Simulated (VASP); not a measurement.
**HgS: single point with PBE0(alpha)**

Crystal: HgS.

```xyz
2
Lattice="0.0000 2.9259 2.9259 2.9259 0.0000 2.9259 2.9259 2.9259 0.0000" Properties=species:S:1:pos:R:3 pbc="T T T"
Hg    0.0000    0.0000    0.0000
S     4.3888    4.3888    4.3888
```

Measurements of this composition are mostly on another form, of space group No. 152.

* Program: VASP 6.6.1
* Task: single point
* Functional: PBE0(alpha)
* Potentials or basis: VASP PAW PBE potentials, release 64 (Hg, S)
* Cutoff: 520 eV
* k mesh: 4 × 4 × 4
* Occupations: fermi-dirac, width 0.05 eV
* Spin: no spin polarisation
* Share of exact exchange: 0.5
* Grid for exact exchange (PRECFOCK): Fast
* Exchange at q = 0: truncated
* Further INCAR settings: ALGO = Normal; EDIFF = 1e-06; NBANDS = 16

```yaml
Pressure: 0.8 GPa
Band_gap_on_the_k_mesh: 2.90 eV, direct
```

Levels at points of the mesh, in eV from the valence-band top:
```tsv
k point	band 6	band 7	band 8	band 9	band 10	band 11	band 12	band 13
(0.00, 0.00, 0.00)	-8.13	0.00	0.00	0.00	2.90	9.65	9.65	9.65
(0.50, 0.00, 0.00)	-7.66	-6.32	-1.16	-1.16	5.09	10.42	10.42	10.76
(0.50, 0.50, 0.00)	-7.61	-5.67	-2.75	-2.75	6.54	6.82	12.46	14.66
```

Run time: 2.4 min on 1 thread of AMD EPYC 9R45 96-Core Processor (Zen 5), with other jobs on the host, peak memory 0.15 GiB.

Caveat: the k mesh is coarse (spacing up to 0.46 Å⁻¹), so the values aren't converged, least of all with exact exchange; the PAW data sets were made with another functional, which shifts forces and pressure a little; spin-orbit coupling is left out, which moves the levels of the heavy elements.
